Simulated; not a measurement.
## Bands of Rb3Bi

```yaml
crystal:
  lattice:
    - [0.00000, 4.50836, 4.50836]
    - [4.50836, 0.00000, 4.50836]
    - [4.50836, 4.50836, 0.00000]
  atoms:
    - { symbol: Rb, position: [0.75000, 0.75000, 0.75000] }
    - { symbol: Rb, position: [0.50000, 0.50000, 0.50000] }
    - { symbol: Rb, position: [0.25000, 0.25000, 0.25000] }
    - { symbol: Bi, position: [0.00000, 0.00000, 0.00000] }
```

Atom numbers follow the list: Rb1, Rb2, Rb3, Bi4.

The cell is the one relaxed in the Materials Project (mp-23304), not relaxed further here; entries there can be hypothetical.

No spin–orbit coupling, which matters for the heavy atoms here.

Theory: DFT, r2SCAN, all-electron LAPW, scalar-relativistic.

Settings: a Γ-centred 8×8×8 k mesh, Fermi–Dirac smearing of 0.05 eV, basis error target 1 meV/atom, no spin polarisation.

Points in fractions of the reciprocal vectors of this cell: Γ (0, 0, 0), X (0.5, 0, 0.5), U (0.625, 0.25, 0.625), K (0.375, 0.375, 0.75), L (0.5, 0.5, 0.5), W (0.5, 0.25, 0.75). The path joins them by straight lines in the order Γ–X–U–K–Γ–L–W–X; legs that retrace an earlier one aren't tabulated. Energies are in eV from the top of the valence band.

(1) Is there a gap, and where are the band edges?

(2) List the levels between -5 and 4.5 eV at the symmetry points.

## Answers

(1) 0.54 eV, indirect from X (0.5, 0, 0.5) to Γ.

(2) 
Γ: -0.12 (×3), 0.54, 2.57 (×2), 3.87 (×3)
X: -0.94, 0.00 (×2), 1.76, 2.09, 3.80, 4.13, 4.41 (×2), 4.41
U: -0.74, -0.43, -0.08, 2.04, 2.69, 3.89, 3.92, 4.20, 4.36
K: -0.74, -0.43, -0.08, 2.04, 2.69, 3.89, 3.92, 4.20, 4.36
L: -1.03, -0.19 (×2), 2.58, 3.37, 3.66 (×2), 3.92 (×2)
W: -0.56 (×2), -0.18, 2.03, 3.22 (×2), 3.89, 4.29

Cost: the run behind this (4 atoms in its input) took 46 s (wall time) on one thread of Arm Neoverse V2. The command was `dft run input.yaml --threads 1 --pin off --max-ram 4096MiB --backend cpu --events-out ev --progress --plain --runs-dir out`. The host was shared, so the time is rough. The program was a development build.
